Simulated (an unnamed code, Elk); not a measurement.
Mg K-edge absorption of MgRh

```xyz
2
Lattice="3.0869 0.0000 0.0000 0.0000 3.0869 0.0000 0.0000 0.0000 3.0869" Properties=species:S:1:pos:R:3 pbc="T T T"
Mg    0.0000    0.0000    0.0000
Rh    1.5434    1.5434    1.5434
```

Atoms are numbered in the order listed.

Structure from Materials Project entry mp-1172 (possibly hypothetical), not relaxed further.

Spin polarisation is left out, and whether a magnetic state lies lower isn't shown here.

Computed with DFT, PBE, all-electron APW+lo, Dirac cores, scalar-relativistic bands (Elk 11.2.3 with local patches).

Numerical set-up: a Γ-centred 11×11×11 k mesh, Fermi–Dirac smearing of 0.272 eV, R·Kmax = 8 on the mean sphere radius, lmax = 10, no spin polarisation; Elk's stock basis has no local orbital for empty d or f shells, so empty levels can lie too high; the unnamed code's LAPW agrees with Elk's plain run of this crystal in finding no gap (where the two part, Elk's levels and gaps are left out).

The Mg 1s shell is put among the bands by a local orbital, and Im ε is summed over dipole transitions between independent particles: no core hole and no many-body shifts, Lorentzian width 0.27 eV, then smoothed by a Gaussian of σ = 0.45 eV. The mean is that of the xx, yy and zz components. Energies count from the threshold (the core level to the lowest empty state), 1254 eV on the Kohn–Sham scale; measured edges lie higher. Heights depend on the basis, and the smearing of the occupations adds weight just under the threshold. Peak positions grow less certain, by 1 to 2 eV, past some 12 eV over an onset, and fine ripples come from the finite k mesh.

(1) Where do the distinct peaks (prominence of 5 units or more within the range shown) of the orientation-averaged spectrum lie (height, with the largest as 100)?

(2) Tabulate the spectrum, scaled to 100 at the maximum of the mean.

Results:

(1) 2.6 eV (29), 9.5 eV (70), 16.5 eV (100).

(2) 
```csv
E − threshold (eV),mean
-1.5,2
-0.8,4
-0.2,9
0.4,14
1.1,18
1.7,26
2.3,28
3.0,28
3.6,25
4.2,24
4.9,20
5.5,21
6.1,23
6.8,27
7.4,35
8.0,46
8.7,60
9.3,70
9.9,65
10.6,55
11.2,54
11.9,56
12.5,54
13.1,54
13.8,55
14.4,64
15.0,78
15.7,91
16.3,100
16.9,91
17.6,77
```

Wall-clock times with 2 atoms in the input: unnamed code, 25 s on one thread of Arm Neoverse V1. The times give a sense of scale. Some hosts were shared, and the unnamed code was a development build.
